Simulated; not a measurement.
# NbRu under changes of volume

One of the cells (16.155 Å³/atom); the others are scaled copies at fixed shape and fractional positions:

```xyz
2
Lattice="2.3289 -1.6371 0.0000 2.3289 1.6371 0.0000 -0.0145 0.0000 4.2371" Properties=species:S:1:pos:R:3 pbc="T T T"
Ru    2.3217    0.0000    2.1185
Nb    0.0000    0.0000    0.0000
```

The cell comes from a database or a generator and needn't be the stable form of this composition.

- Program: an electronic-structure code
- Functional: r2SCAN
- Potentials or basis: all-electron LAPW, scalar-relativistic
- Cutoff: 263 eV (chosen from the basis error)
- Basis error allowed: 0.001 eV/atom
- k mesh: 10 × 10 × 6
- Occupations: fermi-dirac, width 0.05 eV
- Spin: no spin polarisation

| volume (Å³/atom) | energy over the lowest point (meV/atom) | pressure (GPa) |
| --- | --- | --- |
| 15.186 | 14.87 | 9.3 |
| 15.509 | 2.00 | 3.7 |
| 15.832 | 0.00 | -1.4 |
| 16.155 | 7.73 | -6.0 |
| 16.478 | 24.19 | -10.1 |
| 16.801 | 48.47 | -13.8 |
| 17.124 | ? | ? |

Q: What does the run at 17.124 Å³/atom give?

A: Energy over the lowest point 79.74 meV/atom; pressure -17.0 GPa.

Worked out: A Birch-Murnaghan fit of order 3 (a polynomial in V^(-2/3)) to the other rows has its minimum at 15.73 Å³/atom with B0 = V·E''(V) = 243 GPa and B' = 4.3 at fixed shape and positions, which overstates the stiffness. It gives 79.76 meV/atom at 17.124 Å³/atom, against the run's 79.74, and -dE/dV = -17.1 GPa, against -17.0.

Energies are extrapolated to zero smearing.

The runs don't all hold the same shells in valence.

Timing: 7 timed runs behind this (r2SCAN single point; inputs of 2 atoms) took 60 to 64 s of wall time each (median 61 s), on one thread of Arm Neoverse V1. Launch command: `dft run input.yaml --threads 1 --pin off --max-ram 3072MiB --backend cpu --events-out ev --progress --plain --runs-dir out`. The hosts were shared with other jobs. The program was a development build.
